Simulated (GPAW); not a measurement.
Runs of GPAW 26.7.0 on PtS2. Symmetry: P-3m1, No. 164, trigonal system. The conventional cell has a = 3.543 Å, b = 3.543 Å, c = 5.039 Å, α = 90.00°, β = 90.00°, γ = 120.00°. Around Pt (site symmetry -3m) lie 6 S at 2.34 Å. Around S (site symmetry 3m) lie 3 Pt at 2.34 Å. 

```tsv
task	level	potentials or basis	cell	smearing	eigensolver	optimizer	fmax	max steps	convergence	gap on the mesh (eV)	pressure (GPa)	relaxed volume (Å³/atom)	largest force (eV/Å)
relaxation of cell and atoms	BLYP	PAW data sets generated in the run's folder for this functional, pw	relaxed	fermi-dirac 0.05 eV	davidson	BFGS	0.02 eV/Å	100	density=1e-05 forces=0.0001	1.65	0.0	(a)	-
relaxation of cell and atoms	revPBE+D4	the program's PAW data sets (release 1.2.1) made for this functional, pw	relaxed	fermi-dirac 0.05 eV	-	BFGS	0.01 eV/Å	100	density=1e-05 forces=0.0001	none	0.0	16.55	-
single point	PBE	GPAW PAW data sets (gpaw-data 1.2.1), pw	as given	gaussian 0.013 eV	-	-	-	-	-	0.99	11.7	-	1.29
single point	PBE	GPAW PAW data sets (gpaw-data 1.2.1), pw	as given	gaussian 0.022 eV	-	-	-	-	-	0.99	11.7	-	1.29
single point	PBE	GPAW PAW data sets (gpaw-data 1.2.1), pw	as given	gaussian 0.014 eV	-	-	-	-	-	0.99	11.7	-	1.29
```

Alike in all rows: no spin polarisation; k mesh 9 × 9 × 5; cutoff (eV) 600.

Q: Fill in the values left out.

A: (a) 30.09.

Caveats: spin-orbit coupling is left out, which moves the levels of the heavy elements (some runs); an odd mesh through Γ misses points on the zone boundary, where band edges often lie (some runs); forces of over 1 eV/Å show positions far from the minimum, so gaps and moduli don't describe the material at rest (some runs); the real-space grid changes only in steps as the cell moves (some runs); the volume moved by over 15 % at a fixed basis, so the end points are rough (some runs); this functional lacks dispersion, which binds the layers, so the pressure and a relaxed spacing across them are unreliable, and here the layers came unbound (some runs); the volume moved by +65 % from the deposited cell, more than functionals usually miss (some runs).

A k mesh can miss the band edges, and the runs leave out spin-orbit coupling on Pt.

A gap of «none» marks a metal or a gap under the smearing width.

Wall time of the runs with 3 atoms in the input: PBE single point (3 runs), 47 to 48 s each on one thread of Arm Neoverse V1; BLYP cell relaxation, 14 min on one thread of Arm Neoverse V2; revPBE+D4 cell relaxation, 19 min on one thread of Arm Neoverse V1. This isn't a like-for-like benchmark. The hosts were shared with other jobs.
